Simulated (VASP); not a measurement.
# Te2Pt (P-3m1) in VASP: single point with HSE06

Aim: the single point of Te2Pt with HSE06.

All numbers are computed with VASP 6.6.1; they aren't measurements. Logs are shortened: lines on timing, memory, paths and dates and some standing lists are left out, and cuts for length are marked.

### Step 1. The structure

It takes space group P-3m1 (No. 164, trigonal). The conventional cell has a = 4.018 Å, b = 4.018 Å, c = 5.212 Å, α = 90.00°, β = 90.00°, γ = 120.00°. Around Pt (site symmetry -3m) lie 6 Te at 2.66 Å. Te (site symmetry 3m) is surrounded by 3 Pt at 2.66 Å.

### Step 2. Single point, HSE06, collinear spin, ferromagnetic start

Input file POSCAR:

```
Te2Pt
1.0
    4.0179994500      0.0000000000      0.0000000000
   -2.0089997300      3.4796896000      5.2119993300
    0.0000000000      0.0000000000     10.4239986600
Pt Te
2 4
Direct
    0.0000000000      0.0000000000      0.0000000000
    0.0000000000      0.0000000000      0.5000000000
    0.3333333333      0.6666666667      0.7916666667
    0.6666666667      0.3333333333      0.2083333334
    0.3333333333      0.6666666667      0.2916666666
    0.6666666667      0.3333333333      0.7083333334
```

Input file INCAR.step1:

```
SYSTEM = Te2Pt
PREC = Accurate
ENCUT = 450
EDIFF = 1E-5
ISMEAR = 0
SIGMA = 0.05
LREAL = .False.
LASPH = .True.
NELM = 60
ALGO = Normal
ISIF = 2
LWAVE = .True.
LCHARG = .False.
ISPIN = 2
MAGMOM = 0.5 0.5 0 0 0 0
LORBIT = 11
LMAXMIX = 4
GGA = PE
```

Input file INCAR.step2:

```
SYSTEM = Te2Pt
PREC = Accurate
ENCUT = 450
EDIFF = 1E-7
ISMEAR = 0
SIGMA = 0.05
LREAL = .False.
LASPH = .True.
NELM = 60
ALGO = Normal
ISIF = 2
LWAVE = .False.
LCHARG = .False.
ISPIN = 2
MAGMOM = 0.5 0.5 0 0 0 0
LORBIT = 11
LMAXMIX = 4
GGA = PE
LHFCALC = .True.
HFSCREEN = 0.2
PRECFOCK = Fast
ISTART = 1
```

Input file KPOINTS:

```
Automatic mesh
0
Gamma
  3 3 2
  0 0 0
```

Potentials or basis: VASP PAW PBE potentials, release 64 (Pt, Te).

Command:

```console
$ cat potpaw_PBE.64/Pt/POTCAR potpaw_PBE.64/Te/POTCAR > POTCAR
$ cp INCAR.step1 INCAR
$ mpirun -np 1 vasp_std > vasp.out
$ cp INCAR.step2 INCAR
$ mpirun -np 1 vasp_std > vasp.out
```

OUTCAR:

```text
SYSTEM = Te2Pt
   PREC = Accurate
   ENCUT = 450
   EDIFF = 1E-7
   ISMEAR = 0
   LREAL = .False.
   LASPH = .True.
   NELM = 60
   ISIF = 2
   ISPIN = 2
   LORBIT = 11
   GGA = PE
   LHFCALC = .True.
   HFSCREEN = 0.2
   PRECFOCK = Fast
   ISTART = 1

 ion  position               nearest neighbor table
   1  0.000  0.000  0.000-   6 2.66   5 2.66   6 2.66   5 2.66   4 2.66   3 2.66
   2  0.000  0.000  0.500-   4 2.66   3 2.66   4 2.66   3 2.66   6 2.66   5 2.66
   3  0.333  0.667  0.792-   2 2.66   2 2.66   1 2.66   4 3.49   6 3.49   6 3.49   4 3.49   4 3.49
                             6 3.49
   4  0.667  0.333  0.208-   2 2.66   2 2.66   1 2.66   5 3.49   3 3.49   5 3.49   3 3.49   3 3.49
                             5 3.49
   5  0.333  0.667  0.292-   1 2.66   1 2.66   2 2.66   4 3.49   6 3.49   6 3.49   4 3.49   4 3.49
                             6 3.49
   6  0.667  0.333  0.708-   1 2.66   1 2.66   2 2.66   3 3.49   5 3.49   5 3.49   3 3.49   3 3.49
                             5 3.49

  LATTYP: Found a body centered orthorhombic cell.
 ALAT       =     4.0179994500
 B/A-ratio  =     1.7320508095
 C/A-ratio  =     2.5943255567

  Lattice vectors:

 A1 = (   2.0089997200,   3.4796896000,  -5.2119993300)
 A2 = (  -2.0089997200,  -3.4796896000,  -5.2119993300)
 A3 = (  -2.0089997300,   3.4796896000,   5.2119993300)

Analysis of symmetry for initial positions (statically):
=====================================================================
 Subroutine PRICEL returns following result:

  LATTYP: Found a hexagonal cell.
 ALAT       =     4.0179994509
 C/A-ratio  =     1.2971627781
[... 12 lines left out ...]
 Subroutine GETGRP returns: Found  4 space group operations
 (whereof  4 operations were pure point group operations)
 out of a pool of  8 trial point group operations.

The static configuration has the point symmetry C_2h.

Analysis of symmetry for dynamics (positions and initial velocities):
=====================================================================
 Subroutine PRICEL returns following result:

  LATTYP: Found a hexagonal cell.
 ALAT       =     4.0179994509
 C/A-ratio  =     1.2971627781
[... 12 lines left out ...]
 Subroutine GETGRP returns: Found  4 space group operations
 (whereof  4 operations were pure point group operations)
 out of a pool of  8 trial point group operations.

The dynamic configuration has the point symmetry C_2h.

Analysis of structural, dynamic, and magnetic symmetry:
=====================================================================
 Subroutine PRICEL returns following result:

  LATTYP: Found a hexagonal cell.
 ALAT       =     4.0179994509
 C/A-ratio  =     1.2971627781
[... 12 lines left out ...]
 Subroutine GETGRP returns: Found  4 space group operations
 (whereof  4 operations were pure point group operations)
 out of a pool of  8 trial point group operations.

The overall configuration has the point symmetry C_2h.

 Subroutine INISYM returns: Found  4 space group operations
 (whereof  4 operations are pure point group operations),
 and found     2 'primitive' translations

----------------------------------------------------------------------------------------

                                     Primitive cell

  volume of cell :      72.8710

  direct lattice vectors                    reciprocal lattice vectors
    -2.008999720 -3.479689600  0.000000000     0.000000000 -0.287381955  0.000000000
     4.017999450  0.000000000  0.000000000     0.248880074 -0.143690977  0.000000000
     0.000000000  0.000000000  5.211999330     0.000000000  0.000000000  0.191864952

  length of vectors
     4.017999451  4.017999450  5.211999330     0.287381955  0.287381955  0.191864952

  position of ions in fractional coordinates (direct lattice)
     0.000000000  0.000000000  0.000000000
     0.333333333  0.666666667  0.250000000
     0.666666667  0.333333333  0.750000000

  ion indices of the primitive-cell ions
   primitive index   ion index
                 1           1
                 2           3
                 3           4

----------------------------------------------------------------------------------------

[... 62 lines left out ...]
   NGX,Y,Z   is equivalent  to a cutoff of  11.59, 12.13, 11.48 a.u.
   NGXF,Y,Z  is equivalent  to a cutoff of  23.17, 24.25, 22.97 a.u.
 SYSTEM =  Te2Pt
   PREC   = accura    normal or accurate (medium, high low for compatibility)
   ISTART =      1    job   : 0-new  1-cont  2-samecut
   ICHARG =      0    charge: 1-file 2-atom 10-const
   ISPIN  =      2    spin polarized calculation?
   LNONCOLLINEAR =      F non collinear calculations
   LSORBIT =      F    spin-orbit coupling
   LASPH  =      T    aspherical Exc in radial PAW
   ENCUT  =  450.0 eV  33.07 Ry    5.75 a.u.   6.95 11.38 18.03*2*pi/ulx,y,z
   NELM   =     60;   NELMIN=  2; NELMDL=  0     # of ELM steps
   EDIFF  = 0.1E-06   stopping-criterion for ELM
   LREAL  =      F    real-space projection
   EDIFFG = 0.1E-05   stopping-criterion for IOM
   NSW    =      0    number of steps for IOM
   IBRION =     -1    ionic relax: 0-MD 1-quasi-New 2-CG
   NFREE  =      0    steps in history (QN), initial steepest desc. (CG)
   ISIF   =      2    stress and relaxation
   ISYM   =      3    0-nonsym 1-usesym 2-fastsym
   POTIM  = 0.5000    time-step for ionic-motion
   TEBEG  =    0.0;   TEEND  =   0.0 temperature during run
   PSTRESS=    0.0 pullay stress
   NELECT =      44.0000    total number of electrons
   NUPDOWN=      -1.0000    fix difference up-down
   EMIN   =  10.00;   EMAX   =-10.00  energy-range for DOS
   EFERMI =   0.00;   METHOD = LEGACY
   ISMEAR =     0;   SIGMA  =   0.05  broadening in eV -4-tet -1-fermi 0-gaus
   EFERMI_NEDOS =   21; number of points for ismear=-14 and -15
   IALGO  =     38    algorithm
   IMIX   =      1    mixing-type and parameters
     AMIX     =   0.40;   BMIX     =  1.00
     AMIX_MAG =   1.60;   BMIX_MAG =  1.00
  volume/ion in A,a.u.               =      24.29       163.92
  Fermi-wavevector in a.u.,A,eV,Ry     =   1.098241  2.075374 16.410427  1.206132
  Thomas-Fermi vector in A             =   2.234615
   LORBIT       =     11    0 simple, 1 ext, 2 COOP (PROOUT), +10 PAW based schemes
   GGA     = PE    functional components
   LHFCALC =     T    Hartree Fock is set to
   PRECFOCK=fast      Normal, Fast or Accurate (Low or Medium for compatibility)
   ENCUT4O =  -1.0   cutoff for four orbital integrals eV
   NKREDX  =     1    reduce k-point grid by
   NKREDY  =     1    reduce k-point grid by
   NKREDZ  =     1    reduce k-point grid by
   AEXX    =    0.2500 exact exchange contribution
   HFSCREEN=    0.2000 screening length (either q_TF or 0.3 A-1)
   HFSCREENC=   0.2000 screening length for correlation (either q_TF or 0.3 A-1)
   ENCUTFOCK=  -1.0 apply spherical cutoff to Coloumb kernel
   IVDW    =     0    specifies the selected vdW correction
   LEPSILON=     F    determine dielectric tensor
   LRPA    =     F    only Hartree local field effects (RPA)
 spin polarized calculation
 Gauss-broadening in eV      SIGMA  =   0.05
  energy-cutoff  :      450.00
  volume of cell :      145.74
 maximum number of plane-waves:      3174
 NGX is ok and might be reduce to    28
  NGX = 16; NGY = 28; NGZ = 42

 number of electron      43.9999999 magnetization       0.1106606

 Free energy of the ion-electron system (eV)
  ---------------------------------------------------
  ext. energy  EPLUGINS =         0.00000000
  ---------------------------------------------------
  free energy    TOTEN  =       -32.96894252 eV

  energy without entropy =      -32.96849896  energy(sigma->0) =      -32.96872074

 E-fermi :   8.6621     XC(G=0):  -8.7134

 val. band max:        8.5894552767   @ k =   0.3333   0.3333   0.0000
 cond. band min:       8.7336352938   @ k =   0.3333   0.3333   0.0000
 fundamental gap:      0.1441800171
 Fermi energy:         8.6621285567

 spin component 1

 k-point     1 :       0.0000    0.0000    0.0000
  band No.  band energies     occupation
      1      -7.1318      1.00000
      2      -4.8447      1.00000
      3      -4.3751      1.00000
      4      -3.2015      1.00000
      5       0.2080      1.00000
      6       0.7898      1.00000
[... 229 lines left out ...]
     26      11.2943      0.00000
     27      13.0869      0.00000
 Fermi energy:         8.6621285567

 spin component 2

 k-point     1 :       0.0000    0.0000    0.0000
  band No.  band energies     occupation
      1      -7.1221      1.00000
      2      -4.8330      1.00000
      3      -4.3665      1.00000
      4      -3.1880      1.00000
      5       0.2228      1.00000
      6       0.7967      1.00000
[... 229 lines left out ...]
     26      11.3548      0.00000
     27      13.1035      0.00000

------------------------ aborting loop because EDIFF is reached ----------------------------------------

  FORCE on cell =-STRESS in cart. coord.  units (eV):
  Direction    XX          YY          ZZ          XY          YZ          ZX
  --------------------------------------------------------------------------------------
  -------------------------------------------------------------------------------------
  Total        2.7539213      2.4722867      2.6717984     -0.0000000      0.3584915     -0.0000000
  in kB       30.2745283     27.1784498     29.3717315     -0.0000000      3.9409841     -0.0000000
  external PRESSURE =      28.9415699 kB  Pullay stress =       0.0000000 kB

 VOLUME and BASIS-vectors are now :
 -----------------------------------------------------------------------------
  energy-cutoff  :      450.00
  volume of cell :      145.74
      direct lattice vectors                 reciprocal lattice vectors
     4.017999450  0.000000000  0.000000000     0.248880074  0.143690978  0.000000000
    -2.008999730  3.479689600  5.211999330     0.000000000  0.287381955  0.000000000
     0.000000000  0.000000000 10.423998660     0.000000000 -0.143690977  0.095932476

 POSITION                                       TOTAL-FORCE (eV/Angst)
 -----------------------------------------------------------------------------------
      0.00000      0.00000      0.00000         0.000000     -0.000000     -0.000000
      0.00000      0.00000      5.21200        -0.000000     -0.000000     -0.000000
     -0.00000      2.31979     11.72700         0.000000     -0.025540      0.608402
      2.00900      1.15990      3.90900        -0.000000      0.025540     -0.608402
     -0.00000      2.31979      6.51500         0.000000     -0.025540      0.608402
      2.00900      1.15990      9.12100        -0.000000      0.025540     -0.608402
 -----------------------------------------------------------------------------------
    total drift:                                0.000000     -0.000007     -0.000000

  FREE ENERGIE OF THE ION-ELECTRON SYSTEM (eV)
  ---------------------------------------------------
  free  energy   TOTEN  =       -32.9689425203 eV

  energy  without entropy=      -32.9684989557  energy(sigma->0) =      -32.96872074

 total charge

# of ion       s       p       d       tot
------------------------------------------
    1        0.721   0.699   8.166   9.586
    2        0.721   0.699   8.166   9.586
    3        1.358   1.996   0.077   3.431
    4        1.358   1.996   0.077   3.431
    5        1.358   1.996   0.077   3.431
    6        1.358   1.996   0.077   3.431
--------------------------------------------------
tot          6.873   9.381  16.640  32.894

 magnetization (x)

# of ion       s       p       d       tot
------------------------------------------
    1       -0.000  -0.001   0.033   0.031
    2       -0.000  -0.001   0.033   0.031
    3        0.002   0.002   0.000   0.005
    4        0.002   0.002   0.000   0.005
    5        0.002   0.002   0.000   0.005
    6        0.002   0.002   0.000   0.005
--------------------------------------------------
tot          0.009   0.005   0.067   0.081
```

Run time: 25 min. Hardware: 1 thread of Intel Xeon 6975P-C (Granite Rapids), shared host; peak memory 0.49 GiB.

Results:

| Property | Result |
| --- | --- |
| Free energy | -32.9689 eV |
| Pressure | 2.9 GPa |
| Largest force | 0.609 eV/Å |
| Band gap on the k mesh | none (metal or under the smearing width) |
| Net moment | 0.11 μB per cell |
| Site moments | Pt +0.03; Te +0.01 μB |
| Valence electrons inside the program's atomic spheres | Pt 9.59; Te 3.43 |

Forces on the atoms (eV/Å):
```
Pt   0.000  0.000  0.000
Pt   0.000  0.000  0.000
Te   0.000 -0.026  0.608
Te   0.000  0.026 -0.608
Te   0.000 -0.026  0.608
Te   0.000  0.026 -0.608
```

Stress tensor (GPa, compression positive):
```
3.03 0.00 0.00
0.00 2.72 0.39
0.00 0.39 2.94
```

Caveat: the k mesh is coarse (spacing up to 0.60 Å⁻¹), so the values aren't converged, least of all with exact exchange; the PAW data sets were made with another functional, which shifts forces and pressure a little. The run has no spin-orbit coupling, so splittings on Pt, Te are missing.
